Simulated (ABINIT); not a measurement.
# SnAs (Fm-3m) in ABINIT: settings compared

The runs below take SnAs through phonons at a zone-boundary q, phonons, with LDA, PBEsol.

All numbers are computed with ABINIT 10.8.3 (patched build); they aren't measurements. Logs are shortened: lines on timing, memory, paths and dates and some standing lists are left out, and cuts for length are marked. The log counts tension as positive stress, the text compression.

## 1. The undisturbed crystal

Symmetry: Fm-3m, No. 225, cubic system. The conventional cell has a = 5.681 Å, b = 5.681 Å, c = 5.681 Å, α = 90.00°, β = 90.00°, γ = 90.00°. Sn (site symmetry m-3m) is surrounded by 6 As at 2.84 Å. As (site symmetry m-3m) is surrounded by 6 Sn at 2.84 Å.

## 2. Phonons at a zone-boundary q, LDA, spin-orbit coupling, no magnetisation (volume scaled by 1.08)

The input, run.abi:

```
# Datasets
ndtset 2

# Pseudopotentials
pp_dirpath "./"
pseudos "Sn.hgh, As.hgh"

# Structure
acell 4.1214595637 4.1214595637 4.1214595637 Angstrom
rprim
     0.0000000000     0.7071067812     0.7071067812
     0.7071067812     0.0000000000     0.7071067812
     0.7071067812     0.7071067812     0.0000000000
ntypat 2
znucl 50 33
natom 2
typat 1 2
chkprim 0
chksymtnons 0
tolsym 1.0e-6
xred
            0.0            0.0            0.0
            1/2            1/2            1/2

# Plane-wave basis
ecut 18.0

# k points
ngkpt 4 4 4
nshiftk 4
shiftk
     0.5000000000     0.5000000000     0.5000000000
     0.5000000000     0.0000000000     0.0000000000
     0.0000000000     0.5000000000     0.0000000000
     0.0000000000     0.0000000000     0.5000000000

# Exchange and correlation
ixc 7

# Bands and occupations
nband 22
occopt 3
tsmear 0.05 eV

# Spin
nspinor 2
nspden 1
so_psp 2*1

# SCF cycle
nstep 80

# Output
prteig 0
prtebands 0
prtwf 0
prtden 0
prtpot 0

# Dataset 1: ground state
kptopt1 1
tolvrs1 1.0e-15
prtwf1 1
tolwfr1 1.0e-14
nbdbuf1 4
nline1 6

# Dataset 2: atomic displacements at q = 0.5 0.5 0.5
rfphon2 1
rfatpol2 1 2
rfdir2 1 1 1
getwfk2 1
kptopt2 3
nqpt2 1
qpt2 1/2 1/2 1/2
tolvrs2 1.0e-8
```

Potentials or basis: HGH LDA.

On the command line:

```
$ abinit run.abi > log 2>&1
```

run.abo:

```text
.Version 10.8.3 of ABINIT
 DATASET    1 : space group Fm -3 m (#225); Bravais cF (face-center cubic)
================================================================================
 Values of the parameters that define the memory need for DATASET  1.
     intxc =       0    ionmov =       0      iscf =       7    lmnmax =       9
     lnmax =       9     mgfft =      30  mpssoang =       5    mqgrid =    3001
     natom =       2  nloc_mem =       1    nspden =       1   nspinor =       2
    nsppol =       1      nsym =      48    n1xccc =       0    ntypat =       2
    occopt =       3   xclevel =       1
       mpw =        1230          nfft =       27000          nkpt =          10
================================================================================
================================================================================

 DATASET    2 : space group Fm -3 m (#225); Bravais cF (face-center cubic)
================================================================================
 Values of the parameters that define the memory need for DATASET  2 (RF).
     intxc =       0      iscf =       7    lmnmax =       9     lnmax =       9
     mgfft =      30  mpssoang =       5    mqgrid =    3001     natom =       2
  nloc_mem =       1    nspden =       1   nspinor =       2    nsppol =       1
      nsym =      48    n1xccc =       0    ntypat =       2    occopt =       3
   xclevel =       1
      nfft =       27000          nkpt =         256
================================================================================
================================================================================

--------------------------------------------------------------------------------
------------- Echo of variables that govern the present computation ------------
--------------------------------------------------------------------------------
 -outvars: echo values of preprocessed input variables --------
            acell      7.7884298144E+00  7.7884298144E+00  7.7884298144E+00 Bohr
              amu      1.18710000E+02  7.49215900E+01
          chkprim           0
      chksymtnons           0
             ecut      1.80000000E+01 Hartree
           getwfk1          0
           getwfk2          1
              ixc           7
           jdtset        1    2
                       outvar_i_n : Printing only first  50 k-points.
           kptopt1          1
           kptopt2          3
         kptrlatt        4   -4    4     -4    4    4     -4   -4    4
          kptrlen      4.40580123E+01
            natom           2
            nband1         22
            nband2         22
           nbdbuf           4
           ndtset           2
            ngfft          30      30      30
             nkpt1         10
             nkpt2        256
            nline1          6
            nline2          4
             nqpt1          0
             nqpt2          1
          nspinor           2
            nstep          80
             nsym          48
           ntypat           2
                       prtocc : prtvol=0, do not print more k-points.
           occopt           3
        optdriver1          0
        optdriver2          1
           prtden           0
        prtebands           0
           prteig           0
            prtwf1          1
            prtwf2          0
              qpt1     0.00000000E+00  0.00000000E+00  0.00000000E+00
              qpt2     5.00000000E-01  5.00000000E-01  5.00000000E-01
           rfphon1          0
           rfphon2          1
            rprim      0.0000000000E+00  7.0710678120E-01  7.0710678120E-01
                       7.0710678120E-01  0.0000000000E+00  7.0710678120E-01
                       7.0710678120E-01  7.0710678120E-01  0.0000000000E+00
           shiftk      5.00000000E-01  5.00000000E-01  5.00000000E-01
          spgroup         225
           tolsym      1.00000000E-06
           tolvrs1     1.00000000E-15
           tolvrs2     1.00000000E-08
           tolwfr1     1.00000000E-14
           tolwfr2     0.00000000E+00
           tsmear      1.83746611E-03 Hartree
            typat      1  2
                       outvars : Printing only first  50 k-points.
           xangst      0.0000000000E+00  0.0000000000E+00  0.0000000000E+00
                       2.9143120059E+00  2.9143120059E+00  2.9143120059E+00
            xcart      0.0000000000E+00  0.0000000000E+00  0.0000000000E+00
                       5.5072515367E+00  5.5072515367E+00  5.5072515367E+00
             xred      0.0000000000E+00  0.0000000000E+00  0.0000000000E+00
                       5.0000000000E-01  5.0000000000E-01  5.0000000000E-01
            znucl       50.00000   33.00000

================================================================================

[... 257 lines left out ...]
 Found     2 symmetries that leave the perturbation invariant.
 symkpt : the number of k-points, thanks to the symmetries,
 is reduced to   144 .

--------------------------------------------------------------------------------

--------------------------------------------------------------------------------

 dfpt_looppert : total number of electrons, from k and k+q
  fully or partially occupied states are    9.000000E+00 and    9.000000E+00.
 Initialisation of the first-order wave-functions :
  ireadwf=   0

--- !BeginCycle
iteration_state: {dtset: 2, }
solver: {iscf: 7, nstep: 80, nline: 4, wfoptalg: 0, }
tolerances: {tolvrs: 1.00E-08, }
...

     iter   2DEtotal(Ha)        deltaE(Ha) residm    vres2
-ETOT  1   352.56098472715      2.649E+02 1.552E+00 1.651E+06
 ETOT  2   27.002414539802     -3.256E+02 3.722E-01 5.724E+04
 ETOT  3   5.9953543268616     -2.101E+01 2.384E-02 1.247E+04
 ETOT  4   3.4250986346757     -2.570E+00 4.604E-03 9.923E+01
 ETOT  5   3.4066676398990     -1.843E-02 8.289E-04 2.967E-01
 ETOT  6   3.4065931268543     -7.451E-05 2.607E-06 3.020E-03
 ETOT  7   3.4065922423019     -8.846E-07 2.359E-07 9.379E-06
 ETOT  8   3.4065922397700     -2.532E-09 2.285E-09 6.229E-08
 ETOT  9   3.4065922397466     -2.343E-11 2.165E-10 8.812E-10

 At SCF step    9       vres2   =  8.81E-10 < tolvrs=  1.00E-08 =>converged.
================================================================================

 ----iterations are completed or convergence reached----

 Mean square residual over all n,k,spin=   61.695E-14; max=  21.652E-11

 2DEtotal=    0.3406592240E+01 Ha. Also 2DEtotal=    0.926980972183E+02 eV
    (2DErelax=   -8.4289276519E+01 Ha. 2DEnonrelax=    8.7695868759E+01 Ha)
    (  non-var. 2DEtotal :    3.4065910989E+00 Ha)

--------------------------------------------------------------------------------
 Perturbation wavevector (in red.coord.)   0.500000  0.500000  0.500000
 Perturbation : displacement of atom   2   along direction   1
 Found     2 symmetries that leave the perturbation invariant.
 symkpt : the number of k-points, thanks to the symmetries,
 is reduced to   144 .

--------------------------------------------------------------------------------

--------------------------------------------------------------------------------

 dfpt_looppert : total number of electrons, from k and k+q
  fully or partially occupied states are    9.000000E+00 and    9.000000E+00.
 Initialisation of the first-order wave-functions :
  ireadwf=   0

--- !BeginCycle
iteration_state: {dtset: 2, }
solver: {iscf: 7, nstep: 80, nline: 4, wfoptalg: 0, }
tolerances: {tolvrs: 1.00E-08, }
...

     iter   2DEtotal(Ha)        deltaE(Ha) residm    vres2
-ETOT  1   835.28377784314      6.103E+02 4.196E+00 3.910E+06
 ETOT  2   9.6773496084853     -8.256E+02 9.453E-01 2.583E+04
 ETOT  3   1.9389777893662     -7.738E+00 2.617E-02 2.749E+03
 ETOT  4   1.3865825819232     -5.524E-01 6.235E-03 6.085E+00
 ETOT  5   1.3852225527815     -1.360E-03 4.261E-04 1.242E-01
 ETOT  6   1.3851901231724     -3.243E-05 3.748E-06 1.269E-03
 ETOT  7   1.3851896744161     -4.488E-07 6.320E-08 2.770E-05
 ETOT  8   1.3851896639216     -1.049E-08 2.126E-09 2.102E-07
 ETOT  9   1.3851896638573     -6.423E-11 5.852E-11 7.384E-10

 At SCF step    9       vres2   =  7.38E-10 < tolvrs=  1.00E-08 =>converged.
================================================================================

 ----iterations are completed or convergence reached----

 Mean square residual over all n,k,spin=   20.719E-14; max=  58.522E-12

 2DEtotal=    0.1385189664E+01 Ha. Also 2DEtotal=    0.376929309672E+02 eV
    (2DErelax=   -2.2355165163E+02 Ha. 2DEnonrelax=    2.2493684130E+02 Ha)
    (  non-var. 2DEtotal :    1.3851885791E+00 Ha)

================================================================================

 ---- first-order wavefunction calculations are completed ----

 ==> Compute Derivative Database <==

  Dynamical matrix, in cartesian coordinates,
   if specified in the inputs, asr has been imposed
     j1       j2             matrix element
  dir pert dir pert     real part    imaginary part

   1    1   1    1         0.0435958586         0.0000000000
   1    1   2    1         0.0125632475        -0.0000000000
   1    1   3    1         0.0125632475        -0.0000000000

   2    1   1    1         0.0125632475        -0.0000000000
   2    1   2    1         0.0435958586         0.0000000000
   2    1   3    1         0.0125632475        -0.0000000000
[... 13 lines left out ...]
   3    2   1    2         0.0002824906        -0.0000000000
   3    2   2    2         0.0002824906        -0.0000000000
   3    2   3    2         0.0225529335         0.0000000000

  Phonon wavevector (reduced coordinates) :  0.50000  0.50000  0.50000
 Phonon energies in Hartree :
   3.786914E-04  3.786914E-04  4.038135E-04  4.038135E-04  4.114251E-04
   5.635407E-04
 Phonon frequencies in cm-1    :
   8.311316E+01  8.311316E+01  8.862683E+01  8.862683E+01  9.029737E+01
   1.236829E+02

== END DATASET(S) ==============================================================
================================================================================

 -outvars: echo values of variables after computation  --------
            acell      7.7884298144E+00  7.7884298144E+00  7.7884298144E+00 Bohr
           etotal1    -9.9492363554E+00
           etotal2     1.3851896639E+00
            fcart1    -0.0000000000E+00 -0.0000000000E+00 -0.0000000000E+00
                      -0.0000000000E+00 -0.0000000000E+00 -0.0000000000E+00
            fcart2     0.0000000000E+00  0.0000000000E+00  0.0000000000E+00
                       0.0000000000E+00  0.0000000000E+00  0.0000000000E+00
            rprim      0.0000000000E+00  7.0710678120E-01  7.0710678120E-01
                       7.0710678120E-01  0.0000000000E+00  7.0710678120E-01
                       7.0710678120E-01  7.0710678120E-01  0.0000000000E+00
           strten1     1.8426999533E-04  1.8426999533E-04  1.8426999533E-04
                       0.0000000000E+00  0.0000000000E+00  0.0000000000E+00
           strten2     0.0000000000E+00  0.0000000000E+00  0.0000000000E+00
                       0.0000000000E+00  0.0000000000E+00  0.0000000000E+00
           xangst      0.0000000000E+00  0.0000000000E+00  0.0000000000E+00
                       2.9143120059E+00  2.9143120059E+00  2.9143120059E+00
             xred      0.0000000000E+00  0.0000000000E+00  0.0000000000E+00
                       5.0000000000E-01  5.0000000000E-01  5.0000000000E-01
 Calculation completed.
```

It took 6.6 min on 1 thread of Arm Neoverse V2, shared host; peak memory 0.42 GiB.

What came out:

```
Free energy                                 : -270.7325 eV
Pressure                                    : -5.4 GPa
Highest phonon frequency at the q point run : 124 cm⁻¹
```

Phonon frequencies in cm⁻¹ (negative: imaginary):
| q point | frequencies |
| --- | --- |
| (0.500, 0.500, 0.500) | 83 83 89 89 90 124 |

Caveat: the mesh is coarse for a metal's response; HGH potentials are hard and often keep d shells in the core, so these values are rough.

## 3. Phonons at a zone-boundary q, LDA, spin-orbit coupling, no magnetisation (cell relaxed at zero pressure by an earlier run)

Changes to run.abi since step 2:

```diff
@@ -5,6 +5,6 @@
 pp_dirpath "./"
-pseudos "Sn.hgh, As.hgh"
+pseudos "Sn.LDA_PW-JTH_sp.xml, As.LDA_PW-JTH_sp.xml"
 
 # Structure
-acell 4.1214595637 4.1214595637 4.1214595637 Angstrom
+acell 7.5758563505 7.5758563505 7.5758563505
 rprim
@@ -25,3 +25,5 @@
 # Plane-wave basis
-ecut 18.0
+ecut 408.170794 eV
+pawecutdg 30.0
+ecutsm 0.5
 
@@ -47,3 +49,3 @@
 nspden 1
-so_psp 2*1
+pawspnorb 1
 
@@ -60,4 +62,4 @@
 # Dataset 1: ground state
-kptopt1 1
-tolvrs1 1.0e-15
+kptopt1 4
+tolvrs1 1.0e-11
 prtwf1 1
@@ -67,3 +69,3 @@
 
-# Dataset 2: atomic displacements at q = 0.5 0.5 0.5
+# Dataset 2: atomic displacements at q = 0.5 0.25 0.75
 rfphon2 1
@@ -74,3 +76,3 @@
 nqpt2 1
-qpt2 1/2 1/2 1/2
+qpt2 1/2 1/4 3/4
 tolvrs2 1.0e-8
```

Potentials or basis: JTH PAW LDA v2.0 sp.

On the command line:

```
$ abinit run.abi > log 2>&1
```

run.abo:

```text
.Version 10.8.3 of ABINIT
 DATASET    1 : space group F4 3 2 (#209); Bravais cF (face-center cubic)
================================================================================
 Values of the parameters that define the memory need for DATASET  1.
     intxc =       0    ionmov =       0      iscf =      17    lmnmax =      13
     lnmax =       5     mgfft =      30  mpssoang =       3    mqgrid =    3001
     natom =       2  nloc_mem =       2    nspden =       1   nspinor =       2
    nsppol =       1      nsym =      24    n1xccc =       1    ntypat =       2
    occopt =       3   xclevel =       1
       mpw =         875          nfft =       27000          nkpt =          12
 PAW method is used; the additional fine FFT grid is defined by:
   mgfftf=        40    nfftf =     64000
================================================================================
================================================================================

 DATASET    2 : space group F4 3 2 (#209); Bravais cF (face-center cubic)
================================================================================
 Values of the parameters that define the memory need for DATASET  2 (RF).
     intxc =       0      iscf =       7    lmnmax =      13     lnmax =       5
     mgfft =      30  mpssoang =       3    mqgrid =    3001     natom =       2
  nloc_mem =       2    nspden =       1   nspinor =       2    nsppol =       1
      nsym =      24    n1xccc =       1    ntypat =       2    occopt =       3
   xclevel =       1
      nfft =       27000          nkpt =         256
================================================================================
================================================================================

[... 550 lines left out ...]
   3    2   3    1         0.0000000000         0.0129415287
   3    2   3    2         0.0334879728        -0.0000000000

  Phonon wavevector (reduced coordinates) :  0.50000  0.25000  0.75000
 Phonon energies in Hartree :
   2.650716E-04  2.650723E-04  4.985443E-04  5.268732E-04  5.268734E-04
   5.378010E-04
 Phonon frequencies in cm-1    :
   5.817650E+01  5.817665E+01  1.094178E+02  1.156353E+02  1.156354E+02
   1.180337E+02

== END DATASET(S) ==============================================================
================================================================================

 -outvars: echo values of variables after computation  --------
            acell      7.5758563505E+00  7.5758563505E+00  7.5758563505E+00 Bohr
           etotal1    -1.0195428674E+01
           etotal2     2.0945533320E+00
            fcart1    -1.9634617120E-31  5.4497010015E-48  1.9634617120E-31
                       1.9634617120E-31 -5.4497010015E-48 -1.9634617120E-31
            fcart2     0.0000000000E+00  0.0000000000E+00  0.0000000000E+00
                       0.0000000000E+00  0.0000000000E+00  0.0000000000E+00
            rprim      0.0000000000E+00  7.0710678120E-01  7.0710678120E-01
                       7.0710678120E-01  0.0000000000E+00  7.0710678120E-01
                       7.0710678120E-01  7.0710678120E-01  0.0000000000E+00
           strten1    -1.6194219620E-05 -1.6194219620E-05 -1.6194219620E-05
                       0.0000000000E+00  0.0000000000E+00  0.0000000000E+00
           strten2     0.0000000000E+00  0.0000000000E+00  0.0000000000E+00
                       0.0000000000E+00  0.0000000000E+00  0.0000000000E+00
           xangst      0.0000000000E+00  0.0000000000E+00  0.0000000000E+00
                       2.8347702481E+00  2.8347702481E+00  2.8347702481E+00
             xred      0.0000000000E+00  0.0000000000E+00  0.0000000000E+00
                       5.0000000000E-01  5.0000000000E-01  5.0000000000E-01
 Calculation completed.
```

It took 16 min on 1 thread of Intel Xeon 6975P-C (Granite Rapids), shared host; peak memory 0.75 GiB.

What came out:

```
Free energy                                 : -277.4317 eV
Pressure                                    : 0.5 GPa
Highest phonon frequency at the q point run : 118 cm⁻¹
```

Phonon frequencies in cm⁻¹ (negative: imaginary):
| q point | frequencies |
| --- | --- |
| (0.500, 0.250, 0.750) | 58 58 109 116 116 118 |

Caveat: the mesh is coarse for a metal's response; this set keeps more shells in the core, which shifts pressures and gaps.

(Continued in part 2 of 2.)
